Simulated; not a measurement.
A series in volume scale on Ge

Results calculated with an electronic-structure code, not measured. Periodic Kohn-Sham DFT of a crystal at fixed atoms, scaled to volume_scale times the given cell; pressure positive in compression, energy less spherical unpolarised free atoms, largest_vzz the field gradient of largest size among the nuclei.

The cell before it is scaled or strained (space group P6_3/mmc, No. 194):
```
cell vectors (Å)
   3.9976     0.0000     0.0000
  -1.9988     3.4620     0.0000
   0.0000     0.0000     6.5994
atoms (fractions of the cell vectors)
Ge  0.66667  0.33333  0.06290
Ge  0.33333  0.66667  0.56290
Ge  0.66667  0.33333  0.43710
Ge  0.33333  0.66667  0.93710
```

Settings of every row: method all-electron PAW; functional PBE; relativity scalar; k mesh 11x11x6; filling fermi-dirac; smearing width 0.05 eV; nucleus gaussian.

Atom start moment: 0 on all atoms.

Limits: no gap: field gradients move with the k mesh; small gap, it may come from the mesh; the cell comes from a prototype or a list of computed structures and needn't be the stable phase.

```csv
row,volume scale,V (Å³/atom),pressure (GPa),largest V_zz (1e21 V/m^2)
1,0.94,21.463,?,?
2,0.98,22.377,4.427,0.841
3,1,22.833,2.908,0.797
4,1.01,23.062,2.208,0.776
5,1.04,23.747,0.301,0.728
```

Question: what pressure should row 1 give?

Worked fit of pressure. Take u = (V_r/V)^(2/3) − 1 with V_r = 22.947 Å³ an atom, which is twice the finite (Eulerian) strain; such expansions in the strain, on which the Birch-Murnaghan equation of state is built, carry the rest volume and the bulk modulus. The shown rows have u = 0.01691, 0.00333, -0.00333, -0.02259. Least squares give pressure = 2.5551 + 105.996 × u + 275.75 × u² GPa; a straight line predicts inner rows, each left out in turn, worse (root mean square 0.069 against 0.0062 GPa). The rows lie off it by 0.001, -0.003, 0.003, 0.000. The withheld row has u = 0.04558, so the fit gives 2.5551 + 105.996 × (0.04558) + 275.75 × (0.04558)² = 7.959 GPa.

The calculation gave 8.075 GPa. The fit lies 0.116 GPa (1.4 % of the value, 1.5 % of the column's range) below it; its largest miss of a shown row is 0.003 GPa. This row lies beyond the range of the fit.

The other values of row 1: largest V_zz 0.913 1e21 V/m^2.

Timing: 5 timed runs behind this (inputs of 4 atoms) took 5.4 to 25 s of wall time each (median 6.3 s), on one thread of Arm Neoverse V1 or Intel Xeon 6975P-C (Granite Rapids). Launch command: `dft run input.yaml --threads 1 --pin off --max-ram 4096MiB --backend cpu --events-out ev --progress --plain --runs-dir out`. The hosts were shared, so the times are rough. The program was a development build.
